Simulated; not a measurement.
# Band alignment of van der Waals layers

Plane-wave DFT, PBE (D3 dispersion in the geometry where needed), scalar-relativistic PAW potentials, cutoff 420 eV, no spin-orbit coupling; no spin polarisation. Each layer was relaxed alone in vacuum; layers built from a prototype may never have been made or may have a lower form. Levels count down from the vacuum level.

| layer | valence top (eV) | conduction bottom (eV) |
| --- | --- | --- |
| SnO (P4/nmm as a slab) | 5.40 | 2.36 |
| NiO₂ (P-3m1 as a slab) | 8.11 | 6.79 |
| MoS₂ (P-6m2 as a slab, built from a prototype) | 5.92 | 4.14 |
| ZrS₂ (P-3m1 as a slab) | 6.40 | 5.30 |

Problem. Line the vacuum levels up. What type is each pair, where do electrons and holes collect, and what gap is left across the pair?

Solution.
| pair | type | electrons | holes | highest valence top to lowest conduction bottom (eV) |
| --- | --- | --- | --- | --- |
| SnO / NiO₂ | III (broken) | NiO₂ | SnO | -1.39 |
| SnO / MoS₂ | II (staggered), close call | MoS₂ | SnO | 1.26 |
| SnO / ZrS₂ | II (staggered) | ZrS₂ | SnO | 0.10 |
| NiO₂ / MoS₂ | III (broken) | NiO₂ | MoS₂ | -0.87 |
| NiO₂ / ZrS₂ | III (broken) | NiO₂ | ZrS₂ | -0.39 |
| MoS₂ / ZrS₂ | II (staggered) | ZrS₂ | MoS₂ | 0.62 |

Electrons fall to the conduction band that lies deepest under vacuum, holes rise to the shallowest valence band. Type II parts the carriers (detectors, tunnel transistors once the gap left is small), type I gathers them (emitters), and in type III charge moves over until a dipole builds up, so the rule fails there. It holds best for weak coupling; no stack was computed, and quasiparticle corrections widen the gap of a free layer by about 1 eV or more. That can turn type III into II. A close call has an offset or a gap across the pair under 0.1 eV in size, or puts a carrier in the layer whose edges move out most (as a rule the one with the wider gap) by a margin that the corrections can undo; such pairs can change type.

Cost: about 2.8 core-minutes for the runs cited, on Intel Xeon 6975P-C (Granite Rapids) (shared hosts).